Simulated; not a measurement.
A plane-wave DFT run (scalar-relativistic PAW potentials unless the input names others): input and command.

```yaml
crystal:
  lattice:
    - [0.0358523282, 3.5438950856, 3.552571349]
    - [3.5379077468, 0.0358523282, 3.552571349]
    - [3.573760075, 3.5797474138, 0.0]
  atoms:
    - { symbol: Ca, position: [0.7527903754, 0.7527903754, 0.7472096246], spin: 2.0 }
    - { symbol: Ca, position: [0.2059722225, 0.2059722225, 0.2940277775] }
    - { symbol: Si, position: [0.0412374021, 0.0412374021, -0.0412374021] }
basis:
  ecutwfc: 420
kpoints:
  mp_grid: { grid: [8, 8, 8] }
hamiltonian:
  xc: pbesol
scf:
  occupations: { method: gaussian, width: 0.05 }
  max_iter: 80
output:
  forces: true
  eigenvalues: true
  stress: true
```

```bash
dft run input.yaml --threads 1 --pin off --max-ram 1331MiB --backend cpu --events-out ev --progress --plain --runs-dir out
```

What is wrong with this input?

The program refuses it, because of a moment without spin polarisation (crystal.atoms[0].spin: not typed → 2.0). Without that key it is accepted.

Abridged log:
```
Error: inconsistent input (magnetization.spin_polarized): false but per-atom `spin:`, `per_species`, `initial_magnetization`, `magnetic_field`, or `spin_locking` is set
```